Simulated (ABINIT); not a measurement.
MnIr:

```
Ir Mn
1.0
     1.32460    0.76476    4.23986
    -1.32460    0.76476    4.23986
     0.00000   -1.52951    4.23986
Ir Mn
1 1
Direct
  0.00000 0.00000 0.00000
  0.50000 0.50000 0.50000
```

The cell comes from a database or a generator and needn't be the stable form of this composition.

Base run:

- Program: ABINIT 10.8.3 (patched build)
- Functional: LDA
- Potentials or basis: PseudoDojo NC SR LDA v0.4.1 standard
- Cutoff: 1252 eV
- k mesh: 14 × 14 × 14
- Occupations: fermi-dirac, width 0.1 eV
- Spin: collinear spin, ferromagnetic start
- Starting moments: [0.6, 4.0] μB

Its results: band gap on the k mesh none (metal or under the smearing width); pressure -16.6 GPa; net moment 0.90 μB per cell; site moments Ir -0.02; Mn +0.88 μB.

**Question.** The run is repeated on the same cell with these changes: k mesh from 14 × 14 × 14 to 9 × 9 × 9; occupations from fermi-dirac, width 0.1 eV to fermi-dirac, width 0.05 eV. What comes out?

**Answer.** Band gap on the k mesh none (metal or under the smearing width); pressure -18.6 GPa; net moment -0.20 μB per cell; site moments Ir +0.01; Mn -0.21 μB.

Caveats: small starting moments can end in a higher magnetic state in this program; so large a pressure means that the cell lies far from this level's equilibrium, or that cutoff or potentials fall short; the moment fell far below its start of 4 μB, so a state of higher moment may lie lower in energy.

Not every run made on this cell is shown here.

Run times: of two timed runs behind this (inputs of 2 atoms), the shorter needed 14 min of wall time and the longer 20 min, on 4 MPI ranks of Intel Xeon 6975P-C (Granite Rapids). For example: LDA single point, 14 min. The hosts were shared with other jobs, which can slow a run.
